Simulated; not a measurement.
## AlCu under pressure: fit and missing row

AlCu, P-1, a = 4.059 Å, b = 6.308 Å, c = 6.325 Å, α, β, γ = 65.4°, 71.2°, 71.2°. The structure is a Materials Project entry; whether it is the stable form wasn't checked. The program: PBEsol, PAW, 420 eV, Γ-centred 10×6×6 mesh on 10 atoms, Gaussian smearing 0.10 eV; no spin polarisation. Cell and atoms are relaxed at each pressure, and no other structure is tried, so the rows at high pressure may lie past a change of phase.

| V (Å³/atom) | P (GPa) |
| --- | --- |
| ? | 20.00 |
| 12.706 | 9.99 |
| 13.114 | 5.00 |
| 13.397 | 1.99 |
| 13.604 | 0.00 |
| 13.831 | -1.99 |

Problem. Take V0 = 13.604 Å³/atom, fit the third-order Birch–Murnaghan form to the other rows, and predict the missing volume.

Solution. With the Eulerian strain f = ½[(V0/V)^(2/3) − 1] and y = P/[3f(1 + 2f)^(5/2)], the form is the line y = B0 + 1.5 B0 (B0′ − 4) f. Rows (f, y): 0.02329, 127.6; 0.01238, 126.6; 0.00514, 125.8; -0.00549, 124.2. Means f = 0.008830, y = 126.05; Σ(Δf)² = 0.0004404, ΣΔfΔy = 0.05178; the slope is their ratio. y = 125.0 + 117.6 f GPa, so B0 = 125.0 GPa and B0′ = 4 + 2 × (117.6)/(3 × 125.0) = 4.63. P = 20.00 GPa is met at f = 0.04195 (y = 129.93), so V = V0 (1 + 2f)^(−3/2) = 12.055 Å³/atom. The run gave 12.048 Å³/atom, so the fit is 0.007 Å³/atom too high, a small miss on the scale of the series. The form still works here, 84 % of the fitted range beyond its end.

AlCu stiffens steadily as it is squeezed: y rises across every fitted row, and B0′ of 4.63 lies above the value at which the third-order term vanishes. The usual reason in such a metal is that the electron gas gains kinetic energy on compression while the overlap of closed cores and of the nearly full Cu 3d shells adds a steeply growing repulsion. A B0 of 125.0 GPa falls between the bulk moduli of elemental Al and Cu, as expected for a dense intermetallic, but doesn't by itself reveal how directional the Al–Cu bonding is.

The sign of the miss says that the computed crystal is slightly softer at 20.00 GPa than the extrapolated line. A higher-order strain term could cause this, but so could the slope: near zero strain y is a ratio of two small quantities, so rounding in V, P or V0 weighs heavily there. The good prediction therefore supports the equation of state as a tool for extrapolation to 20.00 GPa more firmly than it fixes the exact value of B0′.

Run times: 6 of the runs behind this (inputs of 10 atoms) took 2.8 to 5.7 min of wall time each (median 3.1 min), on 2 threads of Arm Neoverse V1 or Arm Neoverse V2. Of these: PBEsol cell relaxation, 5.7 min. Launch command: `dft run input.yaml --threads 2 --pin off --max-ram 5120MiB --backend cpu --events-out ev --progress --plain --runs-dir out`. The hosts were shared, and the program was a development build.
